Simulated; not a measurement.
Here is a calculation.

The input input.yaml:

```yaml
crystal:
  lattice:
    - [4.133433, 0.0, 0.0]
    - [0.0, 4.133433, 0.0]
    - [0.0, 0.0, 4.133433]
  atoms:
    - { symbol: Nb, position: [0.0, 0.0, 0.0] }
    - { symbol: Ti, position: [0.5, 0.5, 0.0] }
    - { symbol: Ti, position: [0.5, 0.0, 0.5] }
    - { symbol: Ti, position: [0.0, 0.5, 0.5] }
hamiltonian:
  xc: pbesol
  pseudopotentials: { kind: paw_fr }
magnetization:
  noncollinear: true
  spin_orbit: true
kpoints:
  mp_grid: { grid: [7, 7, 7] }
  band_path:
    path:
      - [[0.0, 0.0, 0.0], [0.0, 0.5, 0.0], [0.5, 0.5, 0.0], [0.0, 0.0, 0.0], [0.5, 0.5, 0.5], [0.0, 0.5, 0.0]]
      - [[0.5, 0.5, 0.0], [0.5, 0.5, 0.5]]
    npoints: 14
scf:
  occupations: { method: fermi_dirac, width: 0.05 }
  n_extra_bands: 10
output:
  forces: true
  stress: true
  eigenvalues: true
  fatbands: false
  write_density: true
  write_potential: true
  elf: true
  volumetric_format: npy
```

Potentials or basis: built-in PAW.

Command:

```bash
$ dft run input.yaml --threads 2 --pin off --max-ram 5632MiB --backend cpu --events-out ev --progress --plain --runs-dir out
```

Problem. Predict the band gap on the k mesh.

Solution. None (metal or under the smearing width).

Problem. Estimate the pressure.

Solution. -5.0 GPa.

Levels at the corners of the path, in eV from the Fermi level:
```
point  band 44  band 45  band 46  band 47  band 48  band 49  band 50  band 51  band 52  band 53
    Γ    -2.19    -2.17    -2.17     0.68     0.68     0.68     0.68     0.73     0.73     2.48
    X    -0.90    -0.89    -0.89    -0.66    -0.66    -0.35    -0.35    -0.30    -0.30     0.97
    M    -0.85    -0.61    -0.61    -0.44    -0.44    -0.29    -0.29    -0.20    -0.20    -0.11
    Γ    -2.19    -2.17    -2.17     0.68     0.68     0.68     0.68     0.73     0.73     2.48
    R     0.32     0.50     0.50     0.57     0.57     0.57     0.57     0.60     0.60     0.64
    X    -0.90    -0.89    -0.89    -0.66    -0.66    -0.35    -0.35    -0.30    -0.30     0.97
    M    -0.85    -0.61    -0.61    -0.44    -0.44    -0.29    -0.29    -0.20    -0.20    -0.11
    R     0.32     0.50     0.50     0.57     0.57     0.57     0.57     0.60     0.60     0.64
```

Caveat: the PAW data sets come from PBE, with cores solved anew for the run's functional, which leaves a small shift of forces and pressure.

A run of the PBEsol band structure with spin-orbit coupling behind this (4 atoms in its input) took 32 s of wall time on 2 threads of Intel Xeon Platinum 8375C (Ice Lake), with a peak memory of 0.76 GiB. The host was shared with other jobs. The program was a development build.
